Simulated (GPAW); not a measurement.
Write an ASE script for GPAW 26.7.0 that does the following.

```yaml
Task: relaxation of cell and atoms
Functional: revPBE
Dispersion: D4
Potentials_or_basis: the program's PAW data sets (release 1.2.1) made for this functional
Cutoff: 800 eV
Basis: pw
k_mesh: 4 × 4 × 4
Occupations: fermi-dirac, width 0.05 eV
Spin: no spin polarisation
Maxiter: 150
Optimizer: BFGS
Fmax: 0.02 eV/Å
Max_steps: 40
```

The structure of BaTiO3 lies in BaTiO3.cif:

```cif
data_BaTiO3
_cell_length_a 3.99980000
_cell_length_b 3.99980000
_cell_length_c 4.01800000
_cell_angle_alpha 90.00000000
_cell_angle_beta 90.00000000
_cell_angle_gamma 90.00000000
_space_group_name_H-M_alt 'P4mm'
_space_group_name_Hall 'P 4 -2'
_space_group_IT_number 99
loop_
_space_group_symop_operation_xyz
'x,y,z'
'-y,x,z'
'-x,-y,z'
'y,-x,z'
'-x,y,z'
'y,x,z'
'x,-y,z'
'-y,-x,z'
loop_
_atom_site_label
_atom_site_type_symbol
_atom_site_symmetry_multiplicity
_atom_site_Wyckoff_symbol
_atom_site_fract_x
_atom_site_fract_y
_atom_site_fract_z
_atom_site_occupancy
Ba1 Ba 1 a 0.0000000000 0.0000000000 0.0000000000 1
Ti1 Ti 1 b 0.5000000000 0.5000000000 0.4900000000 1
O1 O 2 c 0.0000000000 0.5000000000 0.5170000000 1
O2 O 1 b 0.5000000000 0.5000000000 0.0190000000 1
```

These files were run (other wordings do the same):

run.py

```python
from ase.calculators.mixing import SumCalculator
from ase.filters import FrechetCellFilter
from ase.io import read, write
from ase.optimize import BFGS
from dftd4.ase import DFTD4
from gpaw import GPAW, PW

atoms = read('BaTiO3.cif')

calc = GPAW(mode=PW(800),
            xc='revPBE',
            kpts={'size': (4, 4, 4), 'gamma': True},
            occupations={'name': 'fermi-dirac', 'width': 0.05},
            nbands=36,
            convergence={'density': 1e-05, 'energy': 1e-05},
            maxiter=150,
            txt='gpaw.txt')
atoms.calc = SumCalculator([calc, DFTD4(method='revpbe')])
opt = BFGS(FrechetCellFilter(atoms), trajectory='relax.traj', logfile='-')
done = opt.run(fmax=0.02, steps=40)
calc.write('gs.gpw')
write('result.traj', atoms)
print('Converged:', done)
print('Cell:', atoms.cell.cellpar().round(4))
print('Volume:', round(atoms.get_volume(), 4))
print(atoms.get_scaled_positions().round(5))
```

Potentials or basis: the program's PAW data sets (release 1.2.1) made for this functional, pw.

Command:

```sh
$ OMP_NUM_THREADS=1 python run.py
```

Results of the run:

```json
{
 "Relaxed volume": "13.22 Å³/atom",
 "Relaxed cell": "a = 3.983 Å, b = 3.983 Å, c = 4.166 Å, α = 90.00°, β = 90.00°, γ = 90.00°",
 "Space group after relaxing (to 0.05 Å)": "P4mm (No. 99)",
 "Energy gained by relaxing": "6.3 meV/atom",
 "Ionic steps": "16",
 "Pressure after relaxing": "0.0 GPa",
 "Largest force after relaxing": "0.013 eV/Å",
 "Band gap on the k mesh": "1.85 eV, indirect (least direct gap 2.38 eV)",
 "Dispersion energy per atom": "-0.368 eV"
}
```

Caveat: the k mesh is coarse; the real-space grid changes only in steps as the cell moves; spin-orbit coupling is left out, which moves the levels of the heavy elements.

Run time: 8.7 min on 1 thread of Arm Neoverse V2, on a shared host, peak memory 0.43 GiB.
